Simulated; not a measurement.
Stress against strain in Hf

```xyz
2
Lattice="3.1967 0.0000 0.0000 -1.5983 2.7684 0.0000 0.0000 0.0000 5.0578" Properties=species:S:1:pos:R:3 pbc="T T T"
Hf    0.0000    1.8456    1.2645
Hf    1.5983    0.9228    3.7934
```

Atoms are numbered in the order listed.

The cell is COD entry 9008501, as deposited and not checked against the literature; nothing was relaxed.

Spin–orbit coupling is left out, though it moves levels of the heavy atoms by tenths of an eV or more.

Method: DFT, PBE, all-electron LAPW, scalar-relativistic.

Numerical set-up: a Γ-centred 13×13×7 k mesh, Fermi–Dirac smearing of 0.05 eV, basis error target 0.5 meV/atom, no spin polarisation.

The strain is applied along the Cartesian axes of the cell as listed (the other components stay zero). Fractional coordinates are held (clamped ions).

σ is the change of stress from the unstrained cell, whose pressure is 0.80 GPa (positive in compression); in σ tension is positive, so slopes are stress–strain coefficients at that pressure. In a metal the k mesh adds noise.

Only quantities that a quadratic follows smoothly over the whole series are listed; rougher ones are left out.

| εxx = εyy | σzz (GPa) | σxx (GPa) |
| --- | --- | --- |
| -0.0300 | -4.78 | -8.53 |
| -0.0200 | -3.03 | -5.50 |
| -0.0100 | -1.45 | -2.66 |
| 0.0000 | 0.00 | 0.00 |
| 0.0100 | 1.32 | 2.47 |
| 0.0300 | 3.67 | 6.85 |

(1) Fit the series and read off the stiffness at zero strain.

(2) One run, at εxx = εyy = 0.0200, is withheld. Predict its row.

Results:

(1) Least-squares fits y = p0 + p1 x + p2 x² to the rows give σzz (GPa): p1 = 140, p2 = -610; σxx (GPa): p1 = 256, p2 = -930. So C13 + C23 = 140 GPa and C11 + C12 = 256 GPa, for these axes.

(2) The fits give 2.56, 4.75; the run gave 2.54, 4.75.

Timing: 7 timed runs behind this (inputs of 2 atoms) took 20 to 58 s of wall time each (median 20 s), on one thread of Arm Neoverse V1 or Intel Xeon 6975P-C (Granite Rapids). Launch command: `dft run input.yaml --threads 1 --pin off --max-ram 3072MiB --backend cpu --events-out ev --progress --plain --runs-dir out`. The hosts were shared, so the times are rough. The program was a development build.
